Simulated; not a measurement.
Cs$_{3}$Sb under strains and displacements

All numbers below come from DFT PBEsol, scalar-relativistic, plane waves, PAW.

Cutoff 420 eV; k points 8×8×8 on the computed 4-atom cell (Γ-centred); Gaussian smearing, width 0.05 eV; no spin polarisation.

Reference cell:

```xyz
4
Lattice="0.0000 4.6228 4.6228 4.6228 0.0000 4.6228 4.6228 4.6228 0.0000" Properties=species:S:1:pos:R:3 pbc="T T T"
Cs    6.9342    6.9342    6.9342
Cs    2.3114    2.3114    2.3114
Cs    4.6228    4.6228    4.6228
Sb    0.0000    0.0000    0.0000
```

Each variant moves atoms of this cell by the vectors given, if any (Å), and then applies a symmetric strain (tensor components, Cartesian axes). The reference cell isn't relaxed at this level. Energies are per atom at zero smearing, counted from the lowest variant. Pressure is positive in compression.

1. strain (xx yy zz yz xz xy, %) 0.11 -0.11 9.00 0.00 0.00 -0.74; moves: Cs1 (0.092, 0.096, -0.008); Cs2 (0.092, 0.096, 0.008); Cs3 (-0.052, -0.186, 0.000); Sb4 (-0.131, -0.006, 0.000)
2. strain (xx yy zz yz xz xy, %) -1.51 -1.51 -1.51 0.00 0.00 0.00
3. strain (xx yy zz yz xz xy, %) 4.51 3.01 4.51 0.00 0.00 0.00; moves: Cs1 (0.000, -0.250, 0.000); Cs2 (0.000, -0.250, 0.000); Cs3 (0.000, 0.269, 0.000); Sb4 (0.000, 0.230, 0.000)
4. strain (xx yy zz yz xz xy, %) -1.97 -1.97 -1.97 2.00 -2.00 2.00; moves: Cs1 (0.049, -0.049, 0.049); Cs2 (-0.049, 0.049, -0.049)

Task: Order the variants by energy, lowest first.

Result: 2 (0.0 meV/atom), 4 (12.6 meV/atom), 1 (50.4 meV/atom), 3 (92.5 meV/atom).

Task: Order them by pressure, highest first.

Result: 4 (-0.06 GPa), 2 (-0.29 GPa), 3 (-1.11 GPa), 1 (-1.16 GPa).

Run times: 4 timed runs behind this (PBEsol single point; inputs of 4 atoms) took 13 to 88 s of wall time each, on one thread (processor not recorded). Launch command: `dft run input.yaml --threads 1 --pin off --max-ram 1331MiB --backend cpu --events-out ev --progress --plain --runs-dir out`. The program was a development build.
